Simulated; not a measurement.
Point defect: Se on a S site in WS$_{2}$

Method: DFT PBE+D3(BJ), scalar-relativistic, plane waves, PAW. Settings: 420 eV cutoff, 2×2×2 k-mesh, Gaussian smearing of 0.01 eV, collinear spin in charge +1, -1 alone.

Host crystal, relaxed:

```xyz
6
Lattice="3.1541 0.0000 0.0000 -1.5771 2.7316 0.0000 0.0000 0.0000 12.1450" Properties=species:S:1:pos:R:3 pbc="T T T"
W     0.0000    1.8210    9.1112
W     1.5771    0.9105    3.0339
S     0.0000    1.8210    1.4591
S     1.5771    0.9105    7.5365
S     0.0000    1.8210    4.6085
S     1.5771    0.9105   10.6859
```

Supercell of 42 atoms, rows in host cell vectors: -2 -3 0; 3 1 0; 0 0 1. Atoms relax at the host's cell, keeping the symmetry that the supercell leaves at the site. The cell is small, so energies carry finite-size errors of tenths of an eV. The host's Kohn–Sham gap is 0.88 eV. Atoms are taken from and returned to the elements' standard states. Charged cells are corrected for image charges with the computed static dielectric tensor (mean 11.7) and aligned with the host's potential at far atoms (alignment terms reach 0.30 eV; the program doubts the alignment in some charges, where it is up to 0.30 eV). No band-filling term is added, and the Fermi level counts from the host's valence band top.

Spin-orbit coupling is left out, which matters for the bands and energies of heavy elements. Starting moments were lost in some runs.

Defect: Se on a S site set at (0.333, 0.667, 0.120) of the host cell. Before relaxation its nearest neighbours are 3 W at 2.41 Å.

| charge | E_f at the valence band top (eV) | over the neutral state (eV) | moment (μB) | largest move (Å) | atoms near the site |
| --- | --- | --- | --- | --- | --- |
| +1 | 0.85 | 0.35 | 0.20 | 0.15 | 3 W at 2.53 Å |
| 0 | 0.49 | 0.00 | 0.00 | 0.14 | 3 W at 2.53 Å |
| -1 | 1.68 | 1.18 | 0.00 | 0.14 | 3 W at 2.54 Å |

Among the charges computed the stable one is 0 at the valence band top and stays so across the gap. In charge +1, -1 the extra carrier would gain by moving to a band edge of the host, so it isn't bound in the gap. In charge +1, -1 the cell has partly filled bands: a level of the defect may be part filled, the carrier may sit in the host's bands, or levels may cross between the k points, so transitions that involve it are doubtful. Fractional moments come from partly filled bands of the small cell.

Wall time of the runs with 42 atoms in the input, where recorded: PBE+D3(BJ) single point, 20 s on 4 threads of Arm Neoverse V1; PBE+D3(BJ) relaxation (3 runs), 86 s to 4.7 min each on 4 threads of Arm Neoverse V2. Launch command of the longest: `dft run input.yaml --threads 4 --pin off --max-ram 10240MiB --backend cpu --events-out ev --progress --plain --runs-dir out`. The times give a sense of scale, and aren't a controlled comparison. The machines were shared, so the times are rough. The program was a development build.
